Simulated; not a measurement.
Runs of the program on GdRh. It takes space group Pm-3m (No. 221, cubic). The conventional cell has a = 3.435 Å, b = 3.435 Å, c = 3.435 Å, α = 90.00°, β = 90.00°, γ = 90.00°. Around Gd (site symmetry m-3m) lie 8 Rh at 2.97 Å. Rh (site symmetry m-3m) has 8 Gd at 2.97 Å as nearest neighbours.

| level | gap on the mesh (eV) | pressure (GPa) | moment (μB) | relaxed volume (Å³/atom) |
| --- | --- | --- | --- | --- |
| PBEsol+D3(BJ) | none | 0.0 | 7.02 | (b) |
| PBEsol+D3(BJ)-ATM | none | 0.0 | 7.02 | 19.09 |
| PBEsol | none | 0.0 | (a) | 19.75 |
| PBEsol+D4 | none | 0.0 | 7.02 | 19.33 |

Alike in all rows: task relaxation of cell and atoms; potentials or basis built-in PAW; spin collinear, ferromagnetic start; cell relaxed; k mesh 8 × 8 × 8; cutoff (eV) 420; smearing fermi-dirac 0.05 eV.

Fill in the values left out.

(a) 7.01; (b) 18.91.

Caveats: the plane-wave basis is chosen anew once the cell has moved, so the energies of steps on either side of that aren't comparable; spin-orbit coupling is left out, which moves the levels of the heavy elements; without U or exact exchange the f levels are misplaced, which can shift volumes; the PAW data sets come from PBE, with cores solved anew for the run's functional, which leaves a small shift of forces and pressure; pairwise dispersion overbinds metals, which lowers pressure and volume (some runs).

A k mesh can miss the band edges, and the runs leave out spin-orbit coupling on Gd, Rh.

A gap of «none» marks a metal or a gap under the smearing width.

Timing: 4 timed runs behind this (inputs of 2 atoms) took 4.8 to 5.9 s of wall time each, on 2 threads of AMD EPYC 9R45 (Zen 5). Among them: PBEsol cell relaxation, 4.8 s; PBEsol+D3(BJ) cell relaxation, 5 s; PBEsol+D4 cell relaxation, 5.9 s. Each time covers all that its run computed. The hosts were shared, so the times are rough. The program was a development build.
